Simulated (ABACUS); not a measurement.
Here is an ABACUS 3.10.1 calculation.

INPUT

```
INPUT_PARAMETERS
suffix              TaSe2
calculation         scf
basis_type          lcao
pseudo_dir          ./
orbital_dir         ./
symmetry            1
dft_functional      pbe
ecutwfc             100
pseudo_rcut         10
nspin               1
nbands              28
ks_solver           genelpa
smearing_method     fd
smearing_sigma      0.00367493
scf_thr             1e-07
scf_nmax            100
mixing_type         broyden
mixing_beta         0.7
cal_force           1
cal_stress          1
out_mul             1
```

The input STRU:

```
ATOMIC_SPECIES
Ta 180.9479 Ta.upf
Se 78.9710 Se.upf

NUMERICAL_ORBITAL
Ta_confined-atom_7au_3s2p2d1f.orb
Se_confined-atom_7au_2s2p2d.orb

LATTICE_CONSTANT
1.8897261246

LATTICE_VECTORS
3.5098476785 0.0000000000 0.0000000000
-1.7549238393 3.0396172530 0.0000000000
0.0000000000 0.0000000000 6.5995988500

ATOMIC_POSITIONS
Direct

Ta
0.0
1
-0.0171490000 -0.0095960000 -0.0028050000 1 1 1

Se
0.0
2
0.3255340000 0.6785160000 0.2446130000 1 1 1
0.6671600000 0.3348270000 0.7543630000 1 1 1
```

KPT

```
K_POINTS
0
Gamma
9 9 4 0 0 0
```

Potentials or basis: PseudoDojo NC SR 0.4.1 PBE standard, DZP LCAO (the cutoffs set its grid).

Run with:

```console
$ OMP_NUM_THREADS=1 mpirun -np 4 abacus > log
```

Task: Predict the largest force.

Result: 0.822 eV/Å.

Task: Estimate the band gap on the k mesh.

Result: None (metal or under the smearing width).

Task: What does it give for the pressure?

Result: 3.2 GPa.

Task: Estimate the Mulliken charges.

Result: Ta +0.81; Se -0.41 e.

Stress tensor (GPa, compression positive):
```
 2.69 -0.52  1.23
-0.52  2.21 -0.69
 1.23 -0.69  4.75
```

Caveat: the atomic orbitals were generated for these runs and aren't a published set; the basis of atomic orbitals isn't converged, which shifts pressures, moduli and gaps. Spin-orbit coupling is left out, which matters for the levels of Ta.

The PBE single point behind this (3 atoms in its input) took 11 s on 4 MPI ranks of AMD EPYC 7B13 (Zen 3). The host was shared with other jobs, which can slow a run.
